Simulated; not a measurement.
# VFe as a strained film

Theory: DFT PBEsol, scalar-relativistic, plane waves, PAW. Run with 420 eV cutoff, 14×14×14 k-mesh, Gaussian smearing of 0.10 eV, collinear spin.

The relaxed crystal:

```
CELL_PARAMETERS angstrom
2.83888 0.00000 0.00000
0.00000 2.83888 0.00000
0.00000 0.00000 2.83888
ATOMIC_POSITIONS crystal
V 0.50000 0.50000 0.50000
Fe 0.00000 0.00000 0.00000
```

The a-b plane is strained alike in both directions, as on a substrate, while c and the atoms relax within the symmetry that the strain leaves. Stress is positive in compression; energies are free energies at the smearing used, per atom. In a metal the modulus and the response of c depend on the k mesh and the smearing, and in simple metals such as Al they can be off by tens of per cent.

```json
{"strain (%)": "-4.0", "c (Å)": "3.0193", "σ in plane (GPa)": "5.51", "ΔE (meV/atom)": "19.99"}
{"strain (%)": "-2.0", "c (Å)": "2.9225", "σ in plane (GPa)": "3.83", "ΔE (meV/atom)": "5.46"}
{"strain (%)": "+0.0", "c (Å)": "2.8389", "σ in plane (GPa)": "0.00", "ΔE (meV/atom)": "0.00"}
{"strain (%)": "+2.0", "c (Å)": "2.7636", "σ in plane (GPa)": "-4.58", "ΔE (meV/atom)": "6.06"}
```

Task: Get the biaxial modulus twice, from the stresses and from the energies of the innermost pair.

Result: From stress: M = −Δσ/Δε = (3.83 − (-4.58)) / 0.040 = 210 GPa. Two in-plane directions each store σε/2, so the energy density is Mε²: M = (mean ΔE)/(V ε²) = 5.76 meV / (11.440 Å³ × 0.020²) × 0.16022 GPa Å³/meV = 202 GPa. The two differ by 4 %: energies of a few meV carry noise.

Task: How does c respond, and up to what thickness can a film with 1 % or 2 % misfit stay coherent on a thick substrate?

Result: c answers with ε_c = −1.40 ε. In an isotropic solid that ratio is 2ν/(1 − ν), so ν = r/(2 + r) = 0.41. A film of thickness h stores Mε²h per area, 21.0 mJ/m² per nm at 1 %. The Matthews–Blakeslee balance for pure edge misfit dislocations, h = b/(8πf(1 + ν)) × (ln(h/b) + 1), with b taken as the in-plane vector a = 2.84 Å, solved by iteration, gives 2.6 nm at f = 1 % and 0.8 nm at 2 %. This is an isotropic estimate in which the moduli cancel; the real Burgers vector, glide system, anisotropy and slow kinetics can shift it by a factor of a few, mostly upward.

Wall-clock times with 2 atoms in the input, where recorded: PBEsol single point, 21 s; PBEsol cell relaxation (3 runs), 4.3 to 4.4 min each. They ran on one thread (processor not recorded). Launch command: `dft run input.yaml --threads 1 --pin off --max-ram 1331MiB --backend cpu --events-out ev --progress --plain --runs-dir out`. The times give a sense of scale, and aren't a controlled comparison. The program was a development build.
